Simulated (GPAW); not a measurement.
# MgCo3C (Pm-3m) in GPAW: convergence with smearing width (eV)

Aim: find how far smearing width (eV) must go before the results for MgCo3C settle, at PBE. This setting moves, with any that are tied to it; all else stays.

Program: GPAW 26.7.0. These are calculated values, not measurements. Logs are shortened: lines on timing, memory, paths and dates and some standing lists are left out, and cuts for length are marked. The log counts tension as positive stress, the text compression.

**1. Starting point**

It takes space group Pm-3m (No. 221, cubic). Conventional cell: a = 3.762 Å, b = 3.762 Å, c = 3.762 Å, α = 90.00°, β = 90.00°, γ = 90.00°. Around Co (site symmetry 4/mmm) lie 2 C at 1.88 Å. Mg (site symmetry m-3m) is surrounded by 12 Co at 2.66 Å. Around C (site symmetry m-3m) lie 6 Co at 1.88 Å.

The cell comes from a database or a generator and needn't be the stable form of this composition.

**2. With smearing width (eV) 0.5**

Contents of run.py:

```python
from ase.dft.bandgap import bandgap
from ase.io import read, write
from ase.units import GPa
from gpaw import GPAW, PW

atoms = read('POSCAR')
atoms.set_initial_magnetic_moments([2.0, 2.0, 2.0, 0.0, 0.0])

calc = GPAW(mode=PW(800),
            xc='PBE',
            kpts={'size': (5, 5, 5), 'gamma': True},
            occupations={'name': 'marzari-vanderbilt', 'width': 0.5},
            nbands=40,
            convergence={'density': 1e-05, 'energy': 1e-05},
            maxiter=100,
            txt='gpaw.txt')
atoms.calc = calc
energy = atoms.get_potential_energy()
forces = atoms.get_forces()
stress = atoms.get_stress()
calc.write('gs.gpw')
write('result.traj', atoms)
print(f'Energy: {energy:.6f} eV')
print('Forces (eV/A):')
print(forces.round(4))
print('Stress (GPa):', (stress / GPa).round(3))
print('Moments:', calc.get_magnetic_moments().round(3))
print('Fermi level:', round(calc.get_fermi_level(), 4), 'eV')
print(f'Gap: {bandgap(calc)[0]:.4f} eV, direct: {bandgap(calc, direct=True)[0]:.4f} eV')
```

Contents of POSCAR:

```
MgCo3C
1.0
    3.7623902900      0.0000000000      0.0000000000
    0.0000000000      3.7623902900      0.0000000000
    0.0000000000      0.0000000000      3.7623902900
Co Mg C
3 1 1
Direct
    0.5000000000      0.5000000000      0.0000000000
    0.5000000000      0.0000000000      0.5000000000
    0.0000000000      0.5000000000      0.5000000000
    0.0000000000      0.0000000000      0.0000000000
    0.5000000000      0.5000000000      0.5000000000
```

Potentials or basis: GPAW PAW data sets (gpaw-data 1.2.1), pw.

The run is started by

```sh
$ OMP_NUM_THREADS=1 python run.py
```

gpaw.txt:

```text
__  _  _
 | _ |_)|_||  |
 |__||  | ||/\| - 26.7.0

Input parameters:
  mode=PW(ecut=800.0),
  convergence={'density': 1e-05, 'energy': 1e-05},
  kpts=MonkhorstPack(size=(5, 5, 5), gamma=True),
  maxiter=100,
  nbands=40,
  occupations=Occupations(name='marzari-vanderbilt', width=0.5),
  xc=XC(name='PBE')

Diagonalizing LCAO Hamiltonian
Converting LCAO to pw mode
   .--------.
  /|        |
 * |        |
 |Co   C    |
 | |  Co    |
 | .--------.
 |/    Co  /
 Mg-------*

Atoms  # Å, Bohr magnetons
|   | symbol |        x |        y |        z |    initial magnetic moments |
|---|--------|----------|----------|----------|-----------------------------|
| 0 |     Co | 1.881195 | 1.881195 | 0.000000 | ( 0.0000,  0.0000,  2.0000) |
| 1 |     Co | 1.881195 | 0.000000 | 1.881195 | ( 0.0000,  0.0000,  2.0000) |
| 2 |     Co | 0.000000 | 1.881195 | 1.881195 | ( 0.0000,  0.0000,  2.0000) |
| 3 |     Mg | 0.000000 | 0.000000 | 0.000000 | ( 0.0000,  0.0000,  0.0000) |
| 4 |      C | 1.881195 | 1.881195 | 1.881195 | ( 0.0000,  0.0000,  0.0000) |

Unit cell  # Å
| periodic |        x |        y |        z |  lengths |    angles |
|----------|----------|----------|----------|----------|-----------|
|      yes | 3.762390 | 0.000000 | 0.000000 | 3.762390 | 90.000000 |
|      yes | 0.000000 | 3.762390 | 0.000000 | 3.762390 | 90.000000 |
|      yes | 0.000000 | 0.000000 | 3.762390 | 3.762390 | 90.000000 |

Number of symmetries: 48
Symmetry operations  # r_c * U_cc + t_c -> r_c
|    | kind |            matrix            |
|----|------|------------------------------|
|  0 |  E   |  1, 0, 0,  0, 1, 0,  0, 0, 1 |
|  1 |  σ   |  1, 0, 0,  0, 1, 0,  0, 0,-1 |
|  2 |  σ   |  1, 0, 0,  0, 0, 1,  0, 1, 0 |
|  3 |  C4  |  1, 0, 0,  0, 0, 1,  0,-1, 0 |
|  4 |  C4  |  1, 0, 0,  0, 0,-1,  0, 1, 0 |
|  5 |  σ   |  1, 0, 0,  0, 0,-1,  0,-1, 0 |
|  6 |  σ   |  1, 0, 0,  0,-1, 0,  0, 0, 1 |
|  7 |  C2  |  1, 0, 0,  0,-1, 0,  0, 0,-1 |
|  8 |  σ   |  0, 1, 0,  1, 0, 0,  0, 0, 1 |
[... 203 lines left out ...]
|iter:   8| |  -35.854698 | -3.63 | -2.19 |  +1.6894|
|iter:   9| |  -35.855997 | -4.25 | -2.63 |  +1.6359|
|iter:  10| |  -35.856117 | -5.41 | -3.22 |  +1.6210|
|iter:  11| |  -35.856152c| -5.77 | -3.60 |  +1.6070|
|iter:  12| |  -35.856156c| -7.19 | -4.09 |  +1.6048|
|iter:  13| |  -35.856157c| -7.43c| -4.44 |  +1.6044|
|iter:  14| |  -35.856157c| -8.15c| -4.98 |  +1.6049|
|iter:  15| |  -35.856157c| -8.70c| -5.38c|  +1.6052|

Converged in 15 steps
Energy contributions relative to reference atoms: (reference = -120185.402721)

Energy contributions:
  Kinetic:          41.631337
  Coulomb:         -33.398116
  Zero:             -0.172305
  External:          0.000000
  Xc:              -44.131936
  Entropy:           0.214864
  Spinorbit:         0.000000
  ----------------------------
  Free energy:     -35.856157
  Extrapolated:    -35.856157

dipole moment: (-15.540728, -15.540728, -15.540728)  # |e|*Ang

Total magnetic moment: (0.000000, 0.000000, 1.605185)

Local magnetic moments
|        x |        y |         z |
|----------|----------|-----------|
| 0.000000 | 0.000000 |  0.592532 |  # Co   0
| 0.000000 | 0.000000 |  0.592532 |  # Co   1
| 0.000000 | 0.000000 |  0.592532 |  # Co   2
| 0.000000 | 0.000000 | -0.017983 |  # Mg   3
| 0.000000 | 0.000000 | -0.023642 |  # C    4

Fermi level: 9.271
Eigenvalues  # (at kpt = [0.000, 0.000, 0.000])
| band index |      eig [eV] | occ [0-1] |      eig [eV] | occ [0-1] |
|------------|---------------|-----------|---------------|-----------|
|          0 |       -65.433 |     1.000 |       -65.443 |     1.000 |
|        ... |               |           |               |           |
|         13 |         6.168 |     1.000 |         6.635 |     1.000 |
|         14 |         8.051 |     1.013 |         8.453 |     1.074 |
|         15 |         8.051 |     1.013 |         8.453 |     1.074 |
|         16 |         8.151 |     1.023 |         8.718 |     1.054 |
|         17 |         8.151 |     1.023 |         8.718 |     1.054 |
|         18 |         8.151 |     1.023 |         8.718 |     1.054 |
[... 8 lines left out ...]
|         27 |        15.163 |     0.000 |        15.458 |     0.000 |
|         28 |        15.163 |     0.000 |        15.458 |     0.000 |
|        ... |               |           |               |           |
|         39 |        27.764 |     0.000 |        27.708 |     0.000 |

No gap
No difference between direct/indirect transitions

Forces  # eV/Ang
|        x |        y |        z |
|----------|----------|----------|
| -0.00000 | -0.00000 | -0.00000 |  # Co   0
| -0.00000 | -0.00000 | -0.00000 |  # Co   1
| -0.00000 | -0.00000 | -0.00000 |  # Co   2
|  0.00000 |  0.00000 |  0.00000 |  # Mg   3
| -0.00000 | -0.00000 | -0.00000 |  # C    4

Stress tensor  # eV/Ang^3
|         x |         y |         z |
|-----------|-----------|-----------|
| -0.019546 | -0.000000 |  0.000000 |
| -0.000000 | -0.019546 |  0.000000 |
|  0.000000 |  0.000000 | -0.019546 |

# Writing to gs.gpw (mode='')
```

stdout:

```text
Energy: -35.856157 eV
Forces (eV/A):
[[-0. -0. -0.]
 [-0. -0. -0.]
 [-0. -0. -0.]
 [ 0.  0.  0.]
 [-0. -0. -0.]]
Stress (GPa): [-3.132 -3.132 -3.132  0.     0.    -0.   ]
Moments: [ 0.593  0.593  0.593 -0.018 -0.024]
Fermi level: 9.2714 eV
Gap: 0.0000 eV, direct: 0.0000 eV
```

It took 40 s on 1 thread of Intel Xeon Platinum 8375C at 2.90GHz (Ice Lake), shared host; peak memory 0.23 GiB.

Results:

* Free energy: -35.8562 eV
* Pressure: 3.1 GPa
* Band gap on the k mesh: none (metal or under the smearing width)
* Net moment: 1.61 μB per cell
* Site moments: Co +0.59; Mg -0.02; C -0.02 μB

**3. With smearing width (eV) 0.3**

run.py: that of step 2 with these lines changed.

```diff
@@ -11,3 +11,3 @@
             kpts={'size': (5, 5, 5), 'gamma': True},
-            occupations={'name': 'marzari-vanderbilt', 'width': 0.5},
+            occupations={'name': 'marzari-vanderbilt', 'width': 0.3},
             nbands=40,
```

POSCAR is that of step 2.

Potentials or basis: GPAW PAW data sets (gpaw-data 1.2.1), pw.

The run is started by

```sh
$ OMP_NUM_THREADS=1 python run.py
```

Wall time 42 s (1 thread of Intel Xeon Platinum 8375C at 2.90GHz (Ice Lake), shared host); peak memory 0.23 GiB.

What came out:

* Free energy: -35.9352 eV
* Pressure: 2.9 GPa
* Band gap on the k mesh: none (metal or under the smearing width)
* Net moment: 1.33 μB per cell
* Site moments: Co +0.50; Mg -0.02; C -0.02 μB

**4. With smearing width (eV) 0.2**

run.py: that of step 3 with these lines changed.

```diff
@@ -11,3 +11,3 @@
             kpts={'size': (5, 5, 5), 'gamma': True},
-            occupations={'name': 'marzari-vanderbilt', 'width': 0.3},
+            occupations={'name': 'marzari-vanderbilt', 'width': 0.2},
             nbands=40,
```

POSCAR is that of step 3.

The run is started by

```sh
$ OMP_NUM_THREADS=1 python run.py
```

Wall time 53 s (1 thread of Intel Xeon Platinum 8375C at 2.90GHz (Ice Lake), shared host); peak memory 0.23 GiB.

Results (log left out):

```
Free energy            : -35.9659 eV
Pressure               : 3.0 GPa
Band gap on the k mesh : none (metal or under the smearing width)
Net moment             : 1.20 μB per cell
Site moments           : Co +0.46; Mg -0.01; C -0.02 μB
```

**5. With smearing width (eV) 0.15**

run.py: that of step 4 with these lines changed.

```diff
@@ -11,3 +11,3 @@
             kpts={'size': (5, 5, 5), 'gamma': True},
-            occupations={'name': 'marzari-vanderbilt', 'width': 0.2},
+            occupations={'name': 'marzari-vanderbilt', 'width': 0.15},
             nbands=40,
```

POSCAR is that of step 4.

The run is started by

```sh
$ OMP_NUM_THREADS=1 python run.py
```

Wall time 46 s (1 thread of Intel Xeon Platinum 8375C at 2.90GHz (Ice Lake), shared host); peak memory 0.23 GiB.

The run converged. Its results:

- Free energy: -35.9724 eV
- Pressure: 3.0 GPa
- Band gap on the k mesh: none (metal or under the smearing width)
- Net moment: 1.13 μB per cell
- Site moments: Co +0.44; Mg -0.01; C -0.02 μB

**6. With smearing width (eV) 0.1**

run.py: that of step 5 with these lines changed.

```diff
@@ -11,3 +11,3 @@
             kpts={'size': (5, 5, 5), 'gamma': True},
-            occupations={'name': 'marzari-vanderbilt', 'width': 0.15},
+            occupations={'name': 'marzari-vanderbilt', 'width': 0.1},
             nbands=40,
```

POSCAR is that of step 5.

Potentials or basis: GPAW PAW data sets (gpaw-data 1.2.1), pw.

The run is started by

```sh
$ OMP_NUM_THREADS=1 python run.py
```

Wall time 54 s (1 thread of Intel Xeon Platinum 8375C at 2.90GHz (Ice Lake), shared host); peak memory 0.23 GiB.

Results (log left out):

```
Free energy            : -35.9743 eV
Pressure               : 3.0 GPa
Band gap on the k mesh : none (metal or under the smearing width)
Net moment             : 1.07 μB per cell
Site moments           : Co +0.41; Mg -0.01; C -0.02 μB
```

**7. With smearing width (eV) 0.05**

run.py: that of step 6 with these lines changed.

```diff
@@ -11,3 +11,3 @@
             kpts={'size': (5, 5, 5), 'gamma': True},
-            occupations={'name': 'marzari-vanderbilt', 'width': 0.1},
+            occupations={'name': 'marzari-vanderbilt', 'width': 0.05},
             nbands=40,
```

POSCAR is that of step 6.

The run is started by

```sh
$ OMP_NUM_THREADS=1 python run.py
```

It took 67 s on 1 thread of Intel Xeon Platinum 8375C at 2.90GHz (Ice Lake), shared host; peak memory 0.23 GiB.

It converged, with:

* Free energy: -35.9749 eV
* Pressure: 2.9 GPa
* Band gap on the k mesh: none (metal or under the smearing width)
* Net moment: 1.03 μB per cell
* Site moments: Co +0.40; Mg -0.01; C -0.02 μB

**8. With smearing width (eV) 0.025**

run.py: that of step 7 with these lines changed.

```diff
@@ -11,3 +11,3 @@
             kpts={'size': (5, 5, 5), 'gamma': True},
-            occupations={'name': 'marzari-vanderbilt', 'width': 0.05},
+            occupations={'name': 'marzari-vanderbilt', 'width': 0.025},
             nbands=40,
```

POSCAR is that of step 7.

The run is started by

```sh
$ OMP_NUM_THREADS=1 python run.py
```

It took 63 s on 1 thread of Intel Xeon Platinum 8375C at 2.90GHz (Ice Lake), shared host; peak memory 0.23 GiB.

It converged, with:

```
Free energy            : -35.9742 eV
Pressure               : 2.9 GPa
Band gap on the k mesh : none (metal or under the smearing width)
Net moment             : 1.03 μB per cell
Site moments           : Co +0.40; Mg -0.01; C -0.02 μB
```

**9. With smearing width (eV) 0.01**

run.py: that of step 8 with these lines changed.

```diff
@@ -11,3 +11,3 @@
             kpts={'size': (5, 5, 5), 'gamma': True},
-            occupations={'name': 'marzari-vanderbilt', 'width': 0.025},
+            occupations={'name': 'marzari-vanderbilt', 'width': 0.01},
             nbands=40,
```

POSCAR is that of step 8.

Potentials or basis: GPAW PAW data sets (gpaw-data 1.2.1), pw.

The run is started by

```sh
$ OMP_NUM_THREADS=1 python run.py
```

It took 50 s on 1 thread of Intel Xeon Platinum 8375C at 2.90GHz (Ice Lake), shared host; peak memory 0.23 GiB.

The run converged. Its results:

- Free energy: -35.9738 eV
- Pressure: 2.9 GPa
- Band gap on the k mesh: none (metal or under the smearing width)
- Net moment: 1.03 μB per cell
- Site moments: Co +0.40; Mg -0.01; C -0.02 μB

**10. The series at a glance**

| smearing width (eV) | energy less the tightest run, at zero smearing (meV/atom) | pressure (GPa) | largest site moment (μB) | SCF cycles | CPU time (s) | peak memory (GiB) |
| --- | --- | --- | --- | --- | --- | --- |
| 0.5 | 23.52 | 3.13 | 0.59 | 15 | 40 | 0.23 |
| 0.3 | 7.71 | 2.94 | 0.50 | 15 | 42 | 0.23 |
| 0.2 | 1.58 | 3.00 | 0.46 | 16 | 53 | 0.23 |
| 0.15 | 0.27 | 3.02 | 0.44 | 17 | 46 | 0.23 |
| 0.1 | -0.10 | 2.99 | 0.41 | 18 | 54 | 0.23 |
| 0.05 | -0.23 | 2.94 | 0.40 | 19 | 67 | 0.23 |
| 0.025 | -0.10 | 2.91 | 0.40 | 19 | 63 | 0.23 |
| 0.01 | 0.00 | 2.91 | 0.40 | 18 | 50 | 0.23 |

Against the tightest run, the energy stays within 1 meV/atom from 0.15 on; the pressure stays within 0.1 GPa from 0.1 on; the largest site moment stays within 0.02 μB from 0.1 on. Narrower smearing needs a denser k mesh, so at a fixed mesh the narrowest width isn't the most accurate. The tightest run that finished is the yardstick and may itself not be fully converged.

Caveats: this smearing can pin the Fermi level at a band edge.
